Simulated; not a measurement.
BaGaSnH: quadrupole couplings from first principles

```yaml
crystal:
  lattice:
    - [4.59140, 0.00000, 0.00000]
    - [-2.29570, 3.97627, 0.00000]
    - [0.00000, 0.00000, 5.42570]
  atoms:
    - { symbol: Ba, position: [0.33333, 0.66667, 0.00000] }
    - { symbol: Ga, position: [0.00000, 0.00000, 0.58770] }
    - { symbol: Sn, position: [0.66667, 0.33333, 0.45940] }
    - { symbol: H, position: [0.00000, 0.00000, 0.90920] }
```

Atoms are numbered in the order listed.

The cell is COD entry 4124025, as deposited and not checked against the literature; nothing was relaxed.

Methods: DFT, PBE, all-electron PAW with datasets made for the crystal, scalar-relativistic; DFT, PBE, PAW with the program's default frozen-core files, scalar-relativistic.

For the crystal-made all-electron datasets (AE datasets): a Γ-centred 6×6×5 k mesh, Fermi–Dirac smearing of 0.02 eV, cutoff 360 eV (chosen by the program for this cell), no spin polarisation. PAW takes a cutoff of 420 eV at this cell. The runs share mesh, smearing and spin set-up.

No spin–orbit coupling: at heavy atoms the gradients can be off by tens of per cent for that reason.

Vzz is the principal value of largest size of the traceless field-gradient tensor, in 10²¹ V/m², and η = (Vxx − Vyy)/Vzz with |Vzz| ≥ |Vyy| ≥ |Vxx|.

Question: Give the field gradient at each independent site.

Answer: 
```
site  site symmetry  Vzz (η), AE datasets       Vzz (η), PAW
 Ba1            3m.       5.15 (η = 0.00)    5.14 (η = 0.00)
 Ga2            3m.       2.54 (η = 0.00)    2.56 (η = 0.00)
 Sn3            3m.     -12.97 (η = 0.00)  -13.21 (η = 0.00)
  H4            3m.       0.39 (η = 0.00)    0.40 (η = 0.00)
```

Run times: of two timed runs behind this (inputs of 4 atoms), the shorter needed 52 s of wall time and the longer 56 s, on one thread (processor not recorded). The program was a development build.
